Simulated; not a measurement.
## CsCaF₃: moving Cs off its site

CsCaF₃, Pm-3m, a = 4.521 Å (as given, not relaxed at this level: -4.1 GPa). The structure is a Materials Project entry; whether it is the stable form wasn't checked. The program: LDA, PAW, 420 eV, Γ-centred 6×6×6 mesh on 5 atoms, Gaussian smearing 0.05 eV; no spin polarisation.

```yaml
crystal:
  lattice:
    - [4.52053, 0.00000, 0.00000]
    - [0.00000, 4.52053, 0.00000]
    - [0.00000, 0.00000, 4.52053]
  atoms:
    - { symbol: Cs, position: [0.00000, 0.00000, 0.00000] }
    - { symbol: Ca, position: [0.50000, 0.50000, 0.50000] }
    - { symbol: F, position: [0.00000, 0.50000, 0.50000] }
    - { symbol: F, position: [0.50000, 0.00000, 0.50000] }
    - { symbol: F, position: [0.50000, 0.50000, 0.00000] }
```

Atom 1 (Cs) moves by x along the unit vector (-0.577, -0.577, -0.577), with its periodic images; all else is held. y is the free energy of the cell over the start, F the force along the path summed over the moved atoms. Symmetry makes y even in x.

| x (Å) | y (meV) | F (eV/Å) |
| --- | --- | --- |
| -0.1000 | ? | ? |
| -0.0500 | 1.53 | 0.06 |
| 0.0000 | 0.00 | 0.00 |
| 0.0125 | 0.10 | -0.02 |
| 0.0250 | 0.38 | -0.03 |
| 0.0375 | 0.86 | -0.05 |
| 0.0625 | 2.40 | -0.08 |
| 0.0750 | 3.47 | -0.09 |
| 0.0875 | 4.73 | -0.11 |

Q: Fit y = c2 x² + c4 x⁴ to the energies of the other rows, give the force constant, and predict energy and force of the missing row.

A: Least squares on the rows shown. y = 610.7 x² + 956.5 x⁴. The force constant is 2 c2 = 1.22 eV/Å², for the cell as given, at -4.1 GPa (for all images moving together, not for a lone atom). The force −dy/dx at the missing row is 0.13 eV/Å (computed 0.13). At x = -0.1000 the fit asked for gives 6.20 meV. The run gave 6.19 meV, so the fit is 0.01 meV too high, a small miss on the scale of the series.

Symmetry holds off the tilts and polar distortions that many cubic perovskites undergo.

Time and hardware: 9 of the runs behind this (LDA single point; inputs of 5 atoms) took 2.3 to 5.3 s of wall time each (median 5 s), on one thread (processor not recorded). The program was a development build.
